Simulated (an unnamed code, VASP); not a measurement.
## Cross-check of GaP between VASP and the unnamed code

One calculation is typed for both programs; each brings its own data sets. How far apart do they land? The cell is taken from a series of runs on this material, whose earlier steps may have relaxed, scaled, displaced or heated it; both programs get it as it stands.

Calculated with the unnamed code; plane waves, with VASP 6.6.1 beside it; LDA.

### 1. Starting point

Symmetry: I-4m2, No. 119, tetragonal system. The conventional cell has a = 3.824 Å, b = 3.824 Å, c = 5.337 Å, α = 90.00°, β = 90.00°, γ = 90.00°. Nearest to P lie 4 Ga at 2.33 Å. Nearest to Ga lie 4 P at 2.33 Å. Farther neighbours are not listed.

Structure file:

```cif
data_structure
_symmetry_space_group_name_H-M 'P 1'
_symmetry_Int_Tables_number 1
_cell_length_a 3.7993
_cell_length_b 3.7993
_cell_length_c 3.8243
_cell_angle_alpha 59.782
_cell_angle_beta 59.782
_cell_angle_gamma 60.436
_cell_volume 39.03
loop_
_atom_site_label
_atom_site_type_symbol
_atom_site_fract_x
_atom_site_fract_y
_atom_site_fract_z
_atom_site_occupancy
P1 P 0.75000 0.75000 0.75000 1
Ga2 Ga 0.00000 0.00000 0.00000 1
```

### 2. VASP: zone-centre phonons, LDA

Second derivatives magnify differences that forces hide, and they need a tight electronic threshold.

Lines of VASP's logs that name or quote its potential files are left out.

INCAR reads:

```
SYSTEM = GaP
PREC = Accurate
ENCUT = 500
EDIFF = 1E-08
NELM = 120
ISMEAR = 0
SIGMA = 0.01
LREAL = .FALSE.
ALGO = Normal
GGA = PW92
NBANDS = 15
LORBIT = 11
LWAVE = .FALSE.
LCHARG = .FALSE.
ISIF = 2
IBRION = 8
LEPSILON = .TRUE.
LASPH = .TRUE.
GGA_COMPAT = .FALSE.
EFERMI = MIDGAP
KPAR = 2
```

POSCAR reads:

```
GaP
1.0
    0.0000000000      2.7042011872      2.6687486348
    2.7042011872      0.0000000000      2.6687486348
    2.7042011872      2.7042011872      0.0000000000
P Ga
1 1
Direct
    0.7500000000      0.7500000000      0.7500000000
    1.0000000000      1.0000000000      1.0000000000
```

KPOINTS reads:

```
Automatic mesh
0
Gamma
12 12 12
0 0 0
```

The projector-augmented-wave data sets are P and Ga_d (LDA family, release 64).

Run with:

```sh
> mpirun -np 2 vasp_std
```

Numbers of over 12 decimals in the logs are rounded to 6 here.

The program printed:

```text
[banner, memory and clock lines left out]
running    2 mpi-ranks, on    1 nodes
 distrk:  each k-point on    1 cores,    2 groups
 distr:  one band on    1 cores,    1 groups

 POSCAR found type information on POSCAR P Ga
 POSCAR found :  2 types and       2 ions
|                                                                             |
|               ----> ADVICE to this user running VASP <----                  |
|                                                                             |
|     You enforced a specific xc type in the INCAR file but a different       |
|     [... a line on the potential file left out ...]
|     I HOPE YOU KNOW WHAT YOU ARE DOING!                                     |
|                                                                             |

 LDA part: xc-table for (Slater(with rela. corr.)+PW92), standard interpolation
 POSCAR, INCAR and KPOINTS ok, starting setup
 FFT: planning ... GRIDC
 FFT: planning ... GRID_SOFT
 FFT: planning ... GRID
 WAVECAR not read
 entering main loop
       N       E                     dE             d eps       ncg     rms          rms(c)
DAV:   1     0.808205940777E+02    0.80821E+02   -0.90371E+03  5016   0.170E+03
DAV:   2    -0.433986673329E+01   -0.85160E+02   -0.80937E+02  5387   0.322E+02
DAV:   3    -0.106756304147E+02   -0.63358E+01   -0.63114E+01  6094   0.693E+01
DAV:   4    -0.107814091849E+02   -0.10578E+00   -0.10574E+00  6051   0.971E+00
DAV:   5    -0.107834540500E+02   -0.20449E-02   -0.20448E-02  6348   0.120E+00    0.450E+00
DAV:   6    -0.105034422224E+02    0.28001E+00   -0.38761E-01  7577   0.113E+01    0.290E+00
DAV:   7    -0.104524193695E+02    0.51023E-01   -0.94603E-02  6364   0.226E+00    0.108E+00
DAV:   8    -0.104477958411E+02    0.46235E-02   -0.12336E-02  6299   0.130E+00    0.214E-01
DAV:   9    -0.104477561157E+02    0.39725E-04   -0.10479E-03  7260   0.425E-01    0.624E-02
DAV:  10    -0.104477528790E+02    0.32366E-05   -0.53111E-05  7500   0.911E-02    0.243E-02
DAV:  11    -0.104477589161E+02   -0.60371E-05   -0.89648E-06  6245   0.443E-02    0.765E-03
DAV:  12    -0.104477587094E+02    0.20671E-06   -0.51682E-07  6368   0.795E-03    0.511E-03
DAV:  13    -0.104477586839E+02    0.25472E-07   -0.20708E-07  6397   0.467E-03    0.919E-04
DAV:  14    -0.104477586831E+02    0.82264E-09   -0.99494E-09  4435   0.120E-03
   1 F= -.10447759E+02 E0= -.10447759E+02  d E =0.000000E+00
 Linear response reoptimize wavefunctions to high precision
DAV:   1    -0.104477586832E+02   -0.80036E-10   -0.17015E-09  5092   0.395E-04
DAV:   2    -0.104477586832E+02   -0.37289E-10   -0.21792E-10  3208   0.140E-04
 Linear response G [H, r] |phi>, progress :
  Direction:   1
       N       E                     dE             d eps       ncg     rms
RMM:   1    -0.400174786224E+02   -0.40017E+02    0.16690E+02  5682   0.240E+02
RMM:   2    -0.479393223353E+02   -0.79218E+01   -0.22237E+01 10164   0.354E+01
RMM:   3    -0.486035398889E+02   -0.66422E+00   -0.13617E+00 10223   0.868E+00
RMM:   4    -0.487056187325E+02   -0.10208E+00   -0.30181E-01 10646   0.230E+00
RMM:   5    -0.486832556063E+02    0.22363E-01    0.48445E-02 10724   0.592E-01
RMM:   6    -0.486898597029E+02   -0.66041E-02   -0.87294E-03 10829   0.200E-01
RMM:   7    -0.486889942058E+02    0.86550E-03    0.84379E-04 10946   0.746E-02
RMM:   8    -0.486890406436E+02   -0.46438E-04    0.54672E-04 11033   0.311E-02
RMM:   9    -0.486891129446E+02   -0.72301E-04   -0.14334E-04 10981   0.141E-02
RMM:  10    -0.486891063085E+02    0.66361E-05   -0.69885E-05 10860   0.736E-03
RMM:  11    -0.486891137209E+02   -0.74124E-05   -0.14196E-04  9821   0.454E-03
RMM:  12    -0.486890964581E+02    0.17263E-04    0.31314E-05  8615   0.321E-03
RMM:  13    -0.486891126439E+02   -0.16186E-04   -0.12582E-04  7369   0.264E-03
RMM:  14    -0.486890980112E+02    0.14633E-04    0.23787E-05  6514   0.237E-03
RMM:  15    -0.486891132379E+02   -0.15227E-04   -0.12792E-04  6086   0.226E-03
RMM:  16    -0.486890986696E+02    0.14568E-04    0.12732E-05  5931   0.219E-03
RMM:  17    -0.486891142333E+02   -0.15564E-04   -0.13460E-04  5793   0.216E-03
 Linear response G [H, r] |phi>, progress :
  Direction:   2
       N       E                     dE             d eps       ncg     rms
RMM:   1    -0.377999111715E+02   -0.37800E+02    0.16549E+02  5703   0.236E+02
RMM:   2    -0.433098121639E+02   -0.55099E+01   -0.19682E+01 10102   0.339E+01
RMM:   3    -0.440492237215E+02   -0.73941E+00   -0.11717E+00 10126   0.839E+00
RMM:   4    -0.441523886694E+02   -0.10316E+00   -0.29884E-01 10568   0.231E+00
RMM:   5    -0.441310593093E+02    0.21329E-01    0.46382E-02 10692   0.606E-01
RMM:   6    -0.441375495100E+02   -0.64902E-02   -0.85220E-03 10809   0.203E-01
RMM:   7    -0.441367013581E+02    0.84815E-03    0.91317E-04 10938   0.759E-02
[...]
RMM:   6    -0.110361180097E+01   -0.31820E-02   -0.17912E-04 30017   0.884E-02    0.265E-02
RMM:   7    -0.110363008911E+01   -0.18288E-04   -0.16739E-05 29667   0.314E-02    0.226E-03
RMM:   8    -0.110378322969E+01   -0.15314E-03   -0.77751E-06 30746   0.104E-02    0.816E-04
RMM:   9    -0.110375850654E+01    0.24723E-04   -0.10525E-07 30515   0.399E-03    0.300E-04
RMM:  10    -0.110375723723E+01    0.12693E-05   -0.36461E-07 30091   0.153E-03    0.105E-04
[...]
RMM:   8    -0.108982393603E+01   -0.14692E-03   -0.21732E-06 17890   0.991E-03    0.815E-04
RMM:   9    -0.108980140834E+01    0.22528E-04   -0.25605E-07 17957   0.387E-03    0.302E-04
RMM:  10    -0.108980039536E+01    0.10130E-05   -0.45475E-08 17741   0.147E-03    0.110E-04
RMM:  11    -0.108979681804E+01    0.35773E-05    0.18966E-08 17255   0.649E-04    0.726E-05
RMM:  12    -0.108979587501E+01    0.94303E-06   -0.45264E-09 13392   0.262E-04    0.260E-05
RMM:  13    -0.108979557559E+01    0.29943E-06   -0.37528E-09  7848   0.129E-04    0.743E-06
 change of polarisation eV/A/(eV/A) component  3 :     0.780     0.189     2.065
 dielectric tensor                  component  3 :     3.618     0.874    10.573
 Linear response DOF=           4
 Linear response progress:
  Degree of freedom:   1/  4
       N       E                     dE             d eps       ncg     rms          rms(c)
RMM:   1    -0.508200546783E-01   -0.50820E-01    0.64488E-03 33647   0.183E+00
RMM:   2    -0.474182221726E-01    0.34018E-02   -0.60866E-03 26050   0.547E-01    0.123E-01
RMM:   3    -0.474687045447E-01   -0.50482E-04   -0.51195E-04 28831   0.176E-01    0.600E-02
RMM:   4    -0.477407002587E-01   -0.27200E-03   -0.75171E-05 28114   0.663E-02    0.115E-02
RMM:   5    -0.477538440296E-01   -0.13144E-04   -0.85107E-06 30181   0.226E-02    0.690E-03
RMM:   6    -0.477372738655E-01    0.16570E-04   -0.14878E-06 28337   0.801E-03    0.394E-03
RMM:   7    -0.477378580406E-01   -0.58418E-06   -0.21749E-07 29873   0.311E-03    0.732E-04
RMM:   8    -0.477356701953E-01    0.21878E-05   -0.84699E-09 28996   0.105E-03    0.148E-04
RMM:   9    -0.477353714618E-01    0.29873E-06    0.13012E-08 29984   0.333E-04    0.182E-05
RMM:  10    -0.477354203124E-01   -0.48851E-07    0.22063E-08 29111   0.128E-04    0.421E-06
RMM:  11    -0.477354138063E-01    0.65061E-08    0.22002E-08 29855   0.623E-05    0.680E-06
 first order change of Fermi-energy   0.68157E-04
 force on displaced ion       1 direction 1 : -10.591   0.000   0.000
 Born effective charge ion    1 direction 1 :  -2.086   0.000   0.000
 Linear response progress:
  Degree of freedom:   2/  4
       N       E                     dE             d eps       ncg     rms          rms(c)
RMM:   1    -0.505604708243E-01   -0.50560E-01    0.70000E-03 19296   0.183E+00
RMM:   2    -0.473106766726E-01    0.32498E-02   -0.60709E-03 15296   0.542E-01    0.121E-01
RMM:   3    -0.473533724007E-01   -0.42696E-04   -0.50950E-04 16846   0.174E-01    0.592E-02
RMM:   4    -0.476176693596E-01   -0.26430E-03   -0.72863E-05 16492   0.651E-02    0.113E-02
RMM:   5    -0.476313777458E-01   -0.13708E-04   -0.80815E-06 17679   0.221E-02    0.690E-03
RMM:   6    -0.476149369541E-01    0.16441E-04   -0.14617E-06 16594   0.791E-03    0.385E-03
RMM:   7    -0.476155691456E-01   -0.63219E-06   -0.22468E-07 17465   0.305E-03    0.820E-04
RMM:   8    -0.476135238136E-01    0.20453E-05   -0.33833E-08 17061   0.104E-03    0.140E-04
RMM:   9    -0.476132335832E-01    0.29023E-06   -0.47562E-09 17514   0.319E-04    0.194E-05
RMM:  10    -0.476132726662E-01   -0.39083E-07   -0.28480E-09 17046   0.122E-04    0.575E-06
RMM:  11    -0.476132699964E-01    0.26698E-08   -0.14112E-09 17549   0.574E-05    0.465E-06
 first order change of Fermi-energy   0.60873E-03
 force on displaced ion       1 direction 3 :  -0.000  -0.000 -10.542
 Born effective charge ion    1 direction 3 :   0.000   0.000  -2.030
 Linear response progress:
  Degree of freedom:   3/  4
       N       E                     dE             d eps       ncg     rms          rms(c)
RMM:   1    -0.167171574299E+00   -0.16717E+00    0.11768E-01 17969   0.869E+00
RMM:   2    -0.165102733341E+00    0.20688E-02   -0.26695E-02 27781   0.144E+00    0.570E-02
RMM:   3    -0.165450109901E+00   -0.34738E-03   -0.36162E-03 28949   0.421E-01    0.422E-02
RMM:   4    -0.165320718835E+00    0.12939E-03   -0.11799E-03 30515   0.163E-01    0.136E-02
RMM:   5    -0.165313384057E+00    0.73348E-05   -0.40536E-05 30400   0.400E-02    0.518E-03
RMM:   6    -0.165318153094E+00   -0.47690E-05   -0.64036E-06 29963   0.143E-02    0.853E-04
RMM:   7    -0.165318040479E+00    0.11262E-06   -0.12223E-06 30071   0.571E-03    0.124E-04
RMM:   8    -0.165316998473E+00    0.10420E-05   -0.67772E-07 30590   0.244E-03    0.378E-05
RMM:   9    -0.165316795995E+00    0.20248E-06   -0.20014E-07 30640   0.104E-03    0.222E-05
RMM:  10    -0.165316766362E+00    0.29633E-07   -0.19607E-07 30658   0.479E-04    0.110E-05
RMM:  11    -0.165316726883E+00    0.39479E-07   -0.92323E-08 30783   0.242E-04    0.517E-06
RMM:  12    -0.165316703915E+00    0.22968E-07   -0.64153E-08 31084   0.133E-04    0.130E-06
RMM:  13    -0.165316701118E+00    0.27977E-08   -0.44364E-08 29667   0.836E-05    0.431E-07
 first order change of Fermi-energy   0.17666E-04
 force on displaced ion       2 direction 1 : -10.597  -0.000   0.000
 Born effective charge ion    2 direction 1 :   2.074   0.000   0.000
 Linear response progress:
  Degree of freedom:   4/  4
       N       E                     dE             d eps       ncg     rms          rms(c)
RMM:   1    -0.166997115374E+00   -0.16700E+00    0.12632E-01 10565   0.871E+00
RMM:   2    -0.165020583412E+00    0.19765E-02   -0.26501E-02 16039   0.142E+00    0.563E-02
RMM:   3    -0.165387527578E+00   -0.36694E-03   -0.42173E-03 17023   0.428E-01    0.431E-02
RMM:   4    -0.165247704004E+00    0.13982E-03   -0.58280E-04 17719   0.130E-01    0.146E-02
RMM:   5    -0.165217258885E+00    0.30445E-04   -0.27622E-05 17865   0.364E-02    0.327E-03
RMM:   6    -0.165221398573E+00   -0.41397E-05   -0.37390E-06 17565   0.130E-02    0.819E-04
RMM:   7    -0.165222301705E+00   -0.90313E-06   -0.48640E-07 17735   0.517E-03    0.138E-04
RMM:   8    -0.165221248019E+00    0.10537E-05   -0.21679E-07 17671   0.221E-03    0.527E-05
RMM:   9    -0.165221032401E+00    0.21562E-06   -0.11522E-07 17768   0.968E-04    0.294E-05
RMM:  10    -0.165220841092E+00    0.19131E-06   -0.43345E-08 17787   0.456E-04    0.664E-06
RMM:  11    -0.165220912231E+00   -0.71140E-07   -0.15460E-08 17635   0.231E-04    0.683E-06
RMM:  12    -0.165220872747E+00    0.39484E-07   -0.53174E-09 17979   0.126E-04    0.245E-06
RMM:  13    -0.165220864822E+00    0.79256E-08   -0.94916E-09 18086   0.751E-05    0.987E-07
 first order change of Fermi-energy   0.60449E-04
 force on displaced ion       2 direction 3 :   0.000   0.000 -10.528
 Born effective charge ion    2 direction 3 :   0.000   0.000   2.018
 Born effective charges drift removed
 Linear response finished
```

From OUTCAR (step 2):

```text
ion  position               nearest neighbor table
   1  0.750  0.750  0.750-   2 2.33   2 2.33   2 2.33   2 2.33
   2  0.000  0.000  0.000-   1 2.33   1 2.33   1 2.33   1 2.33

  LATTYP: Found a body centered tetragonal cell.
 ALAT       =     3.8243179943
 C/A-ratio  =     1.3956729742

 Subroutine GETGRP returns: Found  8 space group operations
 (whereof  8 operations were pure point group operations)

The static configuration has the point symmetry D_2d.

 Found    163 irreducible k-points:

   k-points           NKPTS =    163   k-points in BZ     NKDIM =    163   number of bands    NBANDS=     15

   dimension x,y,z NGX =    28 NGY =   28 NGZ =   28
   dimension x,y,z NGXF=    56 NGYF=   56 NGZF=   56

   ENCUT  =  500.0 eV  36.75 Ry    6.06 a.u.   6.93  6.93  6.97*2*pi/ulx,y,z

   NELECT =      18.0000    total number of electrons

 k-points in reciprocal lattice and weights: Automatic mesh
   0.00000000  0.00000000  0.00000000       0.001
   0.08333333  0.00000000  0.00000000       0.005
   0.16666667  0.00000000  0.00000000       0.005
   0.25000000 -0.00000000  0.00000000       0.005
   0.33333333  0.00000000  0.00000000       0.005
   0.41666667  0.00000000  0.00000000       0.005
   0.50000000 -0.00000000  0.00000000       0.002
   0.08333333  0.08333333  0.00000000       0.001
   0.16666667  0.08333333  0.00000000       0.005
[...]
-0.33333333  0.16666667  0.50000000       0.002
  -0.25000000  0.25000000  0.50000000       0.001

 average (electrostatic) potential at core
       1 -84.2800       2 -66.2384

  Total        0.0115817      0.0115817      0.2572926      0.0000000      0.0000000     -0.0000000
  in kB        0.4754074      0.4754074     10.5614165      0.0000000      0.0000000     -0.0000000
  external PRESSURE =       3.8374104 kB  Pullay stress =       0.0000000 kB

  energy-cutoff  :      500.00
  volume of cell :       39.03
      direct lattice vectors                 reciprocal lattice vectors
     0.000000000  2.704201187  2.668748635    -0.184897486  0.184897486  0.187353726
     2.704201187  0.000000000  2.668748635     0.184897486 -0.184897486  0.187353726
     2.704201187  2.704201187  0.000000000     0.184897486  0.184897486 -0.187353726

 POSITION                                       TOTAL-FORCE (eV/Angst)
 -----------------------------------------------------------------------------------
      4.05630      4.05630      4.00312        -0.000000     -0.000000      0.000000
      0.00000      0.00000      0.00000         0.000000      0.000000     -0.000000
 -----------------------------------------------------------------------------------
    total drift:                               -0.000000     -0.000000     -0.000000

 MACROSCOPIC STATIC DIELECTRIC TENSOR (including local field effects in DFT)
 ------------------------------------------------------
          10.697303     0.000000     0.000000
           0.000000    10.697303     0.000000
           0.000000    -0.000000    10.572765
 ------------------------------------------------------

 PIEZOELECTRIC TENSOR (including local field effects)  for field in x, y, z        (C/m^2)
          XX          YY          ZZ          XY          YZ          ZX
  --------------------------------------------------------------------------------
  x     0.00000     0.00000     0.00000     0.00000     0.76071     0.00000
  y     0.00000     0.00000     0.00000     0.00000     0.00000     0.76071
  z     0.00000     0.00000     0.00000     0.78336     0.00000     0.00000

 BORN EFFECTIVE CHARGES (including local field effects) (in |e|, cummulative output)
 ---------------------------------------------------------------------------------
 ion    1
    1    -2.08164     0.00000     0.00000
    2     0.00000    -2.08164     0.00000
    3     0.00000     0.00000    -2.02421
 ion    2
    1     2.08164     0.00000     0.00000
    2     0.00000     2.08164     0.00000
    3     0.00000     0.00000     2.02421

 Eigenvectors and eigenvalues of the dynamical matrix
 ----------------------------------------------------

   1 f  =   10.986877 THz    69.032587 2PiTHz  366.482783 cm-1    45.438054 meV
             X         Y         Z           dx          dy          dz
      4.056302  4.056302  4.003123     0.832032    0.000000   -0.000000
      0.000000  0.000000  0.000000    -0.554727   -0.000000    0.000000

   2 f  =   10.986877 THz    69.032587 2PiTHz  366.482783 cm-1    45.438054 meV
             X         Y         Z           dx          dy          dz
      4.056302  4.056302  4.003123     0.000000   -0.832032    0.000000
      0.000000  0.000000  0.000000    -0.000000    0.554727   -0.000000

   3 f  =   10.958466 THz    68.854072 2PiTHz  365.535075 cm-1    45.320553 meV
             X         Y         Z           dx          dy          dz
      4.056302  4.056302  4.003123     0.000000   -0.000000   -0.832281
      0.000000  0.000000  0.000000     0.000000    0.000000    0.554355

   4 f/i=    0.001501 THz     0.009430 2PiTHz    0.050064 cm-1     0.006207 meV
             X         Y         Z           dx          dy          dz
      4.056302  4.056302  4.003123     0.227925    0.505740    0.000000
      0.000000  0.000000  0.000000     0.341863    0.758556    0.000000

   5 f/i=    0.001501 THz     0.009430 2PiTHz    0.050064 cm-1     0.006207 meV
             X         Y         Z           dx          dy          dz
      4.056302  4.056302  4.003123     0.505740   -0.227925   -0.000000
      0.000000  0.000000  0.000000     0.758556   -0.341863   -0.000000

   6 f/i=    0.003407 THz     0.021407 2PiTHz    0.113645 cm-1     0.014090 meV
             X         Y         Z           dx          dy          dz
      4.056302  4.056302  4.003123     0.000000   -0.000000    0.554355
      0.000000  0.000000  0.000000     0.000000   -0.000000    0.832281

 MACROSCOPIC STATIC DIELECTRIC TENSOR IONIC CONTRIBUTION
 ------------------------------------------------------
           1.896309     0.000000     0.000000
           0.000000     1.896309     0.000000
           0.000000     0.000000     1.803105
 ------------------------------------------------------

 ELASTIC MODULI CONTR FROM IONIC RELAXATION (kBar)
 Direction    XX          YY          ZZ          XY          YZ          ZX
 --------------------------------------------------------------------------------
 XX           0.0000      0.0000      0.0000      0.0000      0.0000      0.0000
 YY           0.0000      0.0000      0.0000      0.0000      0.0000      0.0000
 ZZ           0.0000      0.0000      0.0000      0.0000      0.0000      0.0000
 XY           0.0000      0.0000      0.0000   -245.2803      0.0000      0.0000
 YZ           0.0000      0.0000      0.0000      0.0000   -248.0878      0.0000
 ZX           0.0000      0.0000      0.0000      0.0000      0.0000   -225.4753
 --------------------------------------------------------------------------------

 PIEZOELECTRIC TENSOR IONIC CONTR  for field in x, y, z        (C/m^2)
          XX          YY          ZZ          XY          YZ          ZX
  --------------------------------------------------------------------------------
  x     0.00000     0.00000     0.00000     0.00000    -0.64540     0.00000
  y     0.00000     0.00000     0.00000     0.00000     0.00000    -0.61529
  z     0.00000     0.00000     0.00000    -0.62577     0.00000     0.00000
```

The dielectric response converges more slowly with the mesh than energies do, so tensor and charges may still move on a finer one.

(Part 1 of 2 ends here.)

[Lines on the potential files, build, host, timing and source positions are cut from VASP's logs without a mark.]

[Logs are printed without paths, hosts, clocks, repeated set-up lines and the standing remarks that a program may print on its own settings, such as how far it seeks lower states.]

[Hosts, paths, dates, database ids (printed as entryN), source tags and the programs' standing remarks are cut or masked in the printed files.]

[VASP runs that did not converge can be left out without a line of their own.]
